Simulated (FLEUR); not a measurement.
# Al2Ru (I4/mmm) in FLEUR: a series of runs

One crystal, Al2Ru, is run at these levels: r2SCAN; tasks: band structure, equation of state.

Everything below comes from runs of FLEUR MaX-R8.1 (later development tree). Logs are shortened: lines on timing, memory, paths and dates and some standing lists are left out, and cuts for length are marked.

## Step 1: The crystal as given

Symmetry: I4/mmm, No. 139, tetragonal system. The conventional cell has a = 3.121 Å, b = 3.121 Å, c = 8.444 Å, α = 90.00°, β = 90.00°, γ = 90.00°. Around Ru (site symmetry 4/mmm) lie 10 Al at 2.58 to 2.88 Å. Around Al (site symmetry 4mm) lie 5 Ru at 2.58 to 2.88 Å and 5 Al at 2.69 Å.

The cell comes from a database or a generator and needn't be the stable form of this composition.

## Step 2: Band structure, r2SCAN

Input file inp.xml:

```xml
<?xml version="1.0" encoding="UTF-8" standalone="no"?>
<fleurInput fleurInputVersion="0.39">
   <comment>
      Al2Ru                                                                                               
   </comment>
   <calculationSetup>
      <cutoffs Kmax="5.05" Gmax="15.7" GmaxXC="15.7" numbands="0"/>
      <scfLoop itmax="80" minDistance="0.0001" maxIterBroyd="30" imix="Anderson" alpha="0.05" precondParam="0.0" spinf="2.0" sdNocoIR="T"/>
      <coreElectrons ctail="F" frcor="F" kcrel="0" coretail_lmax="0"/>
      <xcFunctional name="LibXC" relativisticCorrections="F">
         <LibXCName exchange="mgga_x_r2scan" correlation="mgga_c_r2scan"/>
         <AuxGGA exchange="117" correlation="130"/>
      </xcFunctional>
      <magnetism jspins="1"/>
      <soc l_soc="F" theta="0.0" phi="0.0" spav="F"/>
      <expertModes spex="0" secvar="F"/>
      <geometryOptimization l_f="F" forcealpha="1.0" forcemix="BFGS" epsdisp="0.00001" epsforce="0.00001"/>
      <ldaU l_linMix="F" mixParam="0.05" spinf="1.0"/>
   </calculationSetup>
   <cell>
      <bzIntegration valenceElectrons="38.0" mode="hist" fermiSmearingEnergy="0.00183747">
         <kPointListSelection listName="default-1"/>
         <!-- k-points included here -->
[... 37 lines left out ...]
            <stateOccupation state="(3p3/2)" spinUp="0.333333" spinDown="0.333333"/>
         </electronConfig>
         <energyParameters s="3" p="3" d="3" f="4"/>
         <lo type="SCLO" l="0" n="2" eDeriv="0"/>
         <lo type="SCLO" l="1" n="2" eDeriv="0"/>
         <lo type="SCLO" l="2" n="3" eDeriv="2"/>
         <lo type="SCLO" l="3" n="4" eDeriv="2"/>
      </species>
   </atomSpecies>
   <atomGroups>
      <atomGroup species="Ruthenium (Ru)">
         <relPos label="                   1">.0000000000 .0000000000 .0000000000</relPos>
         <force calculate="T" relaxXYZ="TTT"/>
      </atomGroup>
      <atomGroup species="Aluminum (Al)">
         <relPos label="                   2">.3407978100 .3407978100 .0000000000</relPos>
         <relPos label="                   3">-.3407978100 -.3407978100 .0000000000</relPos>
         <force calculate="T" relaxXYZ="TTT"/>
      </atomGroup>
   </atomGroups>
   <output dos="F" band="F" slice="F">
      <checks vchk="F" cdinf="F"/>
      <bandDOS minEnergy="-.5*Htr" maxEnergy="0.5*Htr" sigma="0.015" storeEVData="T"/>
      <vacuumDOS vacdos="F" integ="F" star="F" nstars="0" locx1="0.0" locy1="0.0" locx2="0.0" locy2="0.0" nstm="0" tworkf="0.0"/>
      <unfoldingBand unfoldBand="F" supercellX="1" supercellY="1" supercellZ="1"/>
      <plotting iplot="0" polar="F">
         <plot TwoD="T" vec1="  1.0  0.0  0.0" vec2="  0.0  1.0  0.0" vec3="  0.0  0.0  1.0" zero="  0.0  0.0  0.0" file="plot"/>
      </plotting>
      <chargeDensitySlicing numkpt="0" minEigenval="0.0" maxEigenval="0.0" nnne="0" pallst="F"/>
      <specialOutput eonly="F"/>
      <moessbauerParams electricFieldGradient="T" isomerShift="T" coreHyperfine="T" valenceHyperfine="T"/>
      <magneticCircularDichroism mcd="F" energyLo="-10.0" energyUp="0.0"/>
   </output>
  <!-- We include the file relax.xml here to enable relaxations (see documentation) -->
  <xi:include xmlns:xi="http://www.w3.org/2001/XInclude" href="relax.xml"> <xi:fallback/> </xi:include>
</fleurInput>
```

Input file crystal.txt:

```
Al2Ru
&input cartesian=F /
-1.5604216200  1.5604216200  4.2218055900
1.5604216200  -1.5604216200  4.2218055900
1.5604216200  1.5604216200  -4.2218055900
1.8897261246
1.0 1.0 1.0

3
44 0.0000000000  0.0000000000  0.0000000000
13 0.3407978100  0.3407978100  0.0000000000
13 0.6592021900  0.6592021900  0.0000000000

&kpt div1=12 div2=12 div3=12 gamma=T /
```

Input file inp.xml (bands):

```
<?xml version="1.0" encoding="UTF-8" standalone="no"?>
<fleurInput fleurInputVersion="0.39">
   <comment>
      Al2Ru                                                                                               
   </comment>
   <calculationSetup>
      <cutoffs Kmax="5.05" Gmax="15.7" GmaxXC="15.7" numbands="0"/>
      <scfLoop itmax="80" minDistance="0.0001" maxIterBroyd="30" imix="Anderson" alpha="0.05" precondParam="0.0" spinf="2.0" sdNocoIR="T"/>
      <coreElectrons ctail="F" frcor="F" kcrel="0" coretail_lmax="0"/>
      <xcFunctional name="LibXC" relativisticCorrections="F">
         <LibXCName exchange="mgga_x_r2scan" correlation="mgga_c_r2scan"/>
         <AuxGGA exchange="117" correlation="130"/>
      </xcFunctional>
      <magnetism jspins="1"/>
      <soc l_soc="F" theta="0.0" phi="0.0" spav="F"/>
      <expertModes spex="0" secvar="F"/>
      <geometryOptimization l_f="F" forcealpha="1.0" forcemix="BFGS" epsdisp="0.00001" epsforce="0.00001"/>
      <ldaU l_linMix="F" mixParam="0.05" spinf="1.0"/>
   </calculationSetup>
   <cell>
      <bzIntegration valenceElectrons="38.0" mode="hist" fermiSmearingEnergy="0.00183747">
         <kPointListSelection listName="path-1"/>
         <!-- k-points included here -->
         <xi:include xmlns:xi="http://www.w3.org/2001/XInclude" href="kpts.xml"> </xi:include>
[... 37 lines left out ...]
         </electronConfig>
         <energyParameters s="3" p="3" d="3" f="4"/>
         <lo type="SCLO" l="0" n="2" eDeriv="0"/>
         <lo type="SCLO" l="1" n="2" eDeriv="0"/>
         <lo type="SCLO" l="2" n="3" eDeriv="2"/>
         <lo type="SCLO" l="3" n="4" eDeriv="2"/>
      </species>
   </atomSpecies>
   <atomGroups>
      <atomGroup species="Ruthenium (Ru)">
         <relPos label="                   1">.0000000000 .0000000000 .0000000000</relPos>
         <force calculate="T" relaxXYZ="TTT"/>
      </atomGroup>
      <atomGroup species="Aluminum (Al)">
         <relPos label="                   2">.3407978100 .3407978100 .0000000000</relPos>
         <relPos label="                   3">-.3407978100 -.3407978100 .0000000000</relPos>
         <force calculate="T" relaxXYZ="TTT"/>
      </atomGroup>
   </atomGroups>
   <output dos="F" band="T" slice="F">
      <checks vchk="F" cdinf="F"/>
      <bandDOS minEnergy="-.5*Htr" maxEnergy="0.5*Htr" sigma="0.015" storeEVData="T"/>
      <vacuumDOS vacdos="F" integ="F" star="F" nstars="0" locx1="0.0" locy1="0.0" locx2="0.0" locy2="0.0" nstm="0" tworkf="0.0"/>
      <unfoldingBand unfoldBand="F" supercellX="1" supercellY="1" supercellZ="1"/>
      <plotting iplot="0" polar="F">
         <plot TwoD="T" vec1="  1.0  0.0  0.0" vec2="  0.0  1.0  0.0" vec3="  0.0  0.0  1.0" zero="  0.0  0.0  0.0" file="plot"/>
      </plotting>
      <chargeDensitySlicing numkpt="0" minEigenval="0.0" maxEigenval="0.0" nnne="0" pallst="F"/>
      <specialOutput eonly="F"/>
      <moessbauerParams electricFieldGradient="T" isomerShift="T" coreHyperfine="T" valenceHyperfine="T"/>
      <magneticCircularDichroism mcd="F" energyLo="-10.0" energyUp="0.0"/>
   </output>
  <!-- We include the file relax.xml here to enable relaxations (see documentation) -->
  <xi:include xmlns:xi="http://www.w3.org/2001/XInclude" href="relax.xml"> <xi:fallback/> </xi:include>
</fleurInput>
```

Potentials or basis: all-electron, FLAPW.

Started as:

```bash
$ inpgen -f crystal.txt -profile fastHighL
$ # inp.xml edited to the form shown
$ fleur_MPI
$ fleur_MPI   # second run, on inp.xml (bands)
```

What it wrote:

```text
Welcome to FLEUR        (www.flapw.de)
      MaX-Release 8.1          (www.max-centre.eu)
 func_ids         498         497         498         497
 MetaGGA potential functional detected - V_tau will be computed
 Auxiliary Potential for radial basis: exchange=         117  correlation=         130
The functional 'Re-regularized SCAN exchange by Furness et al' is an exchange functional, it belongs to the 'MGGA' family and is defined in the reference(s):
[1] J. W. Furness, A. D. Kaplan, J. Ning, J. P. Perdew, and J. Sun.,  J. Phys. Chem. Lett. 11, 8208-8215 (2020)
[2] J. W. Furness, A. D. Kaplan, J. Ning, J. P. Perdew, and J. Sun.,  J. Phys. Chem. Lett. 11, 9248-9248 (2020)
The functional 'Re-regularized SCAN correlation by Furness et al' is a correlation functional, it belongs to the 'MGGA' family and is defined in the reference(s):
[1] J. W. Furness, A. D. Kaplan, J. Ning, J. P. Perdew, and J. Sun.,  J. Phys. Chem. Lett. 11, 8208-8215 (2020)
[2] J. W. Furness, A. D. Kaplan, J. Ning, J. P. Perdew, and J. Sun.,  J. Phys. Chem. Lett. 11, 9248-9248 (2020)
 Using same functional for VXC and EXC

 ========== k-point set info ==========
 Selected k-point list: default-1
 k-point list type: mesh
 12 x 12 x 12
 Number of k points: 163

 ------------Calculation Setup---------------------------
 Number of MPI-tasks      :            1
 Number of PE/node        :            1
 Number of OMP-threads    :            1
 Most efficient MPI parallelization for:
           1         163
 Additional eigenvalue parallelization possible
 Number of basis functions:          725
 Approximate size of matrices (H+S) per k-point:         0.008 GB
 --------------------------------------------------------
The functional 'Hammer, Hansen, and Norskov' is an exchange functional, it belongs to the 'GGA' family and is defined in the reference(s):
[... 6 lines left out ...]
 Reset of history
 Reset of history
 Iteration:     1   Distance:      24.97356946 me/bohr^3
The functional 'Hammer, Hansen, and Norskov' is an exchange functional, it belongs to the 'GGA' family and is defined in the reference(s):
[1] B. Hammer, L. B. Hansen, and J. K. Nørskov.,  Phys. Rev. B 59, 7413 (1999)
The functional 'Perdew, Burke & Ernzerhof' is a correlation functional, it belongs to the 'GGA' family and is defined in the reference(s):
[1] J. P. Perdew, K. Burke, and M. Ernzerhof.,  Phys. Rev. Lett. 77, 3865 (1996)
[2] J. P. Perdew, K. Burke, and M. Ernzerhof.,  Phys. Rev. Lett. 78, 1396 (1997)
 Using same functional for VXC and EXC
 Iteration:     2   Distance:      22.98563708 me/bohr^3
The functional 'Hammer, Hansen, and Norskov' is an exchange functional, it belongs to the 'GGA' family and is defined in the reference(s):
[1] B. Hammer, L. B. Hansen, and J. K. Nørskov.,  Phys. Rev. B 59, 7413 (1999)
The functional 'Perdew, Burke & Ernzerhof' is a correlation functional, it belongs to the 'GGA' family and is defined in the reference(s):
[1] J. P. Perdew, K. Burke, and M. Ernzerhof.,  Phys. Rev. Lett. 77, 3865 (1996)
[2] J. P. Perdew, K. Burke, and M. Ernzerhof.,  Phys. Rev. Lett. 78, 1396 (1997)
 Using same functional for VXC and EXC
 Iteration:     3   Distance:      21.43031420 me/bohr^3
The functional 'Hammer, Hansen, and Norskov' is an exchange functional, it belongs to the 'GGA' family and is defined in the reference(s):
[1] B. Hammer, L. B. Hansen, and J. K. Nørskov.,  Phys. Rev. B 59, 7413 (1999)
The functional 'Perdew, Burke & Ernzerhof' is a correlation functional, it belongs to the 'GGA' family and is defined in the reference(s):
[1] J. P. Perdew, K. Burke, and M. Ernzerhof.,  Phys. Rev. Lett. 77, 3865 (1996)
[2] J. P. Perdew, K. Burke, and M. Ernzerhof.,  Phys. Rev. Lett. 78, 1396 (1997)
 Using same functional for VXC and EXC
 Iteration:     4   Distance:      12.15989034 me/bohr^3
The functional 'Hammer, Hansen, and Norskov' is an exchange functional, it belongs to the 'GGA' family and is defined in the reference(s):
[1] B. Hammer, L. B. Hansen, and J. K. Nørskov.,  Phys. Rev. B 59, 7413 (1999)
The functional 'Perdew, Burke & Ernzerhof' is a correlation functional, it belongs to the 'GGA' family and is defined in the reference(s):
[1] J. P. Perdew, K. Burke, and M. Ernzerhof.,  Phys. Rev. Lett. 77, 3865 (1996)
[2] J. P. Perdew, K. Burke, and M. Ernzerhof.,  Phys. Rev. Lett. 78, 1396 (1997)
 Using same functional for VXC and EXC
 Iteration:     5   Distance:       6.45490975 me/bohr^3
The functional 'Hammer, Hansen, and Norskov' is an exchange functional, it belongs to the 'GGA' family and is defined in the reference(s):
[1] B. Hammer, L. B. Hansen, and J. K. Nørskov.,  Phys. Rev. B 59, 7413 (1999)
The functional 'Perdew, Burke & Ernzerhof' is a correlation functional, it belongs to the 'GGA' family and is defined in the reference(s):
[1] J. P. Perdew, K. Burke, and M. Ernzerhof.,  Phys. Rev. Lett. 77, 3865 (1996)
[2] J. P. Perdew, K. Burke, and M. Ernzerhof.,  Phys. Rev. Lett. 78, 1396 (1997)
 Using same functional for VXC and EXC
 Iteration:     6   Distance:       1.57552292 me/bohr^3
The functional 'Hammer, Hansen, and Norskov' is an exchange functional, it belongs to the 'GGA' family and is defined in the reference(s):
[1] B. Hammer, L. B. Hansen, and J. K. Nørskov.,  Phys. Rev. B 59, 7413 (1999)
The functional 'Perdew, Burke & Ernzerhof' is a correlation functional, it belongs to the 'GGA' family and is defined in the reference(s):
[1] J. P. Perdew, K. Burke, and M. Ernzerhof.,  Phys. Rev. Lett. 77, 3865 (1996)
[2] J. P. Perdew, K. Burke, and M. Ernzerhof.,  Phys. Rev. Lett. 78, 1396 (1997)
 Using same functional for VXC and EXC
[... 33 lines left out ...]
[2] J. P. Perdew, K. Burke, and M. Ernzerhof.,  Phys. Rev. Lett. 78, 1396 (1997)
 Using same functional for VXC and EXC
 Iteration:    12   Distance:       0.00617716 me/bohr^3
The functional 'Hammer, Hansen, and Norskov' is an exchange functional, it belongs to the 'GGA' family and is defined in the reference(s):
[1] B. Hammer, L. B. Hansen, and J. K. Nørskov.,  Phys. Rev. B 59, 7413 (1999)
The functional 'Perdew, Burke & Ernzerhof' is a correlation functional, it belongs to the 'GGA' family and is defined in the reference(s):
[1] J. P. Perdew, K. Burke, and M. Ernzerhof.,  Phys. Rev. Lett. 77, 3865 (1996)
[2] J. P. Perdew, K. Burke, and M. Ernzerhof.,  Phys. Rev. Lett. 78, 1396 (1997)
 Using same functional for VXC and EXC
 Iteration:    13   Distance:       0.00212958 me/bohr^3
The functional 'Hammer, Hansen, and Norskov' is an exchange functional, it belongs to the 'GGA' family and is defined in the reference(s):
[1] B. Hammer, L. B. Hansen, and J. K. Nørskov.,  Phys. Rev. B 59, 7413 (1999)
The functional 'Perdew, Burke & Ernzerhof' is a correlation functional, it belongs to the 'GGA' family and is defined in the reference(s):
[1] J. P. Perdew, K. Burke, and M. Ernzerhof.,  Phys. Rev. Lett. 77, 3865 (1996)
[2] J. P. Perdew, K. Burke, and M. Ernzerhof.,  Phys. Rev. Lett. 78, 1396 (1997)
 Using same functional for VXC and EXC
 Iteration:    14   Distance:       0.00086469 me/bohr^3
The functional 'Hammer, Hansen, and Norskov' is an exchange functional, it belongs to the 'GGA' family and is defined in the reference(s):
[1] B. Hammer, L. B. Hansen, and J. K. Nørskov.,  Phys. Rev. B 59, 7413 (1999)
The functional 'Perdew, Burke & Ernzerhof' is a correlation functional, it belongs to the 'GGA' family and is defined in the reference(s):
[1] J. P. Perdew, K. Burke, and M. Ernzerhof.,  Phys. Rev. Lett. 77, 3865 (1996)
[2] J. P. Perdew, K. Burke, and M. Ernzerhof.,  Phys. Rev. Lett. 78, 1396 (1997)
 Using same functional for VXC and EXC
 Iteration:    15   Distance:       0.00023372 me/bohr^3
The functional 'Hammer, Hansen, and Norskov' is an exchange functional, it belongs to the 'GGA' family and is defined in the reference(s):
[1] B. Hammer, L. B. Hansen, and J. K. Nørskov.,  Phys. Rev. B 59, 7413 (1999)
The functional 'Perdew, Burke & Ernzerhof' is a correlation functional, it belongs to the 'GGA' family and is defined in the reference(s):
[1] J. P. Perdew, K. Burke, and M. Ernzerhof.,  Phys. Rev. Lett. 77, 3865 (1996)
[2] J. P. Perdew, K. Burke, and M. Ernzerhof.,  Phys. Rev. Lett. 78, 1396 (1997)
 Using same functional for VXC and EXC
 Iteration:    16   Distance:       0.00002129 me/bohr^3

 ********************************************************************
 Run finished successfully
 Stop message:
   all done
 ********************************************************************
```

It took 8.7 min on 1 thread of Arm Neoverse V2, shared host; peak memory 0.14 GiB.

What came out:

| Quantity | Value |
| --- | --- |
| Free energy | -136545.1131 eV |
| Band gap along the path | none (metal or under the smearing width) |
| Valence electrons inside the program's atomic spheres | Ru 15.17; Al 8.83 (radii Ru 2.58, Al 1.94 bohr) |

Levels at the corners of the path, in eV from the Fermi level:
```tsv
point	band 15	band 16	band 17	band 18	band 19	band 20	band 21	band 22	band 23	band 24
Γ	-3.95	-2.20	-2.20	-2.10	-1.16	2.52	4.75	6.45	6.45	6.61
X	-3.83	-3.72	-3.28	-1.25	-0.47	0.39	1.99	2.01	4.96	5.65
Y	-3.80	-3.64	-3.28	-1.27	-1.14	0.26	2.10	2.54	5.33	6.29
S	-5.87	-3.01	-2.76	-2.72	-1.59	0.37	3.46	6.10	6.90	9.23
Γ	-3.95	-2.20	-2.20	-2.10	-1.16	2.52	4.75	6.45	6.45	6.61
Z	-4.14	-2.77	-1.75	-1.75	-1.14	3.35	3.35	6.50	6.86	8.99
S1	-5.87	-3.01	-2.76	-2.72	-1.59	0.37	3.46	6.10	6.90	9.23
N	-4.87	-3.10	-3.03	-2.82	-1.61	0.67	3.24	5.32	7.44	9.00
P	-5.04	-3.57	-1.93	-1.93	-0.52	0.39	1.47	3.54	3.54	5.38
Y1	-3.80	-3.64	-3.28	-1.27	-1.14	0.26	2.10	2.54	5.33	6.29
Z	-4.14	-2.77	-1.75	-1.75	-1.14	3.35	3.35	6.50	6.86	8.99
X	-3.83	-3.72	-3.28	-1.25	-0.47	0.39	1.99	2.01	4.96	5.65
P	-5.04	-3.57	-1.93	-1.93	-0.52	0.39	1.47	3.54	3.54	5.38
```

Core levels (eV from the Fermi level):
```csv
atom,levels
1 Ru,"1s1/2 -21924.1, 2s1/2 -3148.7, 2p1/2 -2908.7, 2p3/2 -2777.8, 3s1/2 -551.7, 3p1/2 -458.6, 3p3/2 -436.4, 3d3/2 -272.0, 3d5/2 -267.6"
2 Al,1s1/2 -1505.8
3 Al,1s1/2 -1505.8
```

Caveat: the meta-GGA is that of a development version, with a GGA for the radial functions and cores and without core tails.

(Continued in part 2 of 2.)
